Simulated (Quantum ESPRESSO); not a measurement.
## TlBr in Quantum ESPRESSO: the effect of functional

Crystal: TlBr.

```
Tl Br
1.0
     3.98000    0.00000    0.00000
     0.00000    3.98000    0.00000
     0.00000    0.00000    3.98000
Tl Br
1 1
Direct
  0.00000 0.00000 0.00000
  0.50000 0.50000 0.50000
```

Alike in all runs:

| Property | Result |
| --- | --- |
| Program | Quantum ESPRESSO 7.5 |
| Task | dielectric tensor |
| Cutoff | 844 eV |
| Density cutoff | 3374 eV |
| k mesh | 6 × 6 × 6, shifted |
| Occupations | fermi-dirac, width 0.05 eV |
| Spin | no spin polarisation |

| functional | potentials or basis | pressure (GPa) | dielectric constant (mean) |
| --- | --- | --- | --- |
| LDA | PseudoDojo 0.4.1 SR LDA standard | -2.8 | 6.29 |
| PBE | PseudoDojo 0.4.1 SR PBE standard | ? | ? |
| PBEsol | PseudoDojo 0.4.1 SR PBEsol standard | -1.2 | 6.20 |
| WC | PseudoDojo 0.4.1 SR PBE standard | -1.3 | 6.24 |
| BLYP | PseudoDojo 0.4.1 SR PBE standard | 3.6 | 5.79 |
| AM05 | PseudoDojo 0.4.1 SR PBE standard | -0.2 | 6.08 |

Q: What does the run with functional PBE give?

A: Pressure 1.2 GPa; dielectric constant 5.99 mean.

Caveats: the potentials were made for another functional, which shifts forces and pressure (some runs); the cell is more than 3 GPa from zero pressure, which shifts response properties (some runs).

Timing: 6 timed runs behind this (inputs of 2 atoms) took 2.5 to 3 min of wall time each (median 2.6 min), on one thread of Intel Xeon at 2.5 GHz (Skylake/Cascade Lake). The hosts were shared with other jobs.
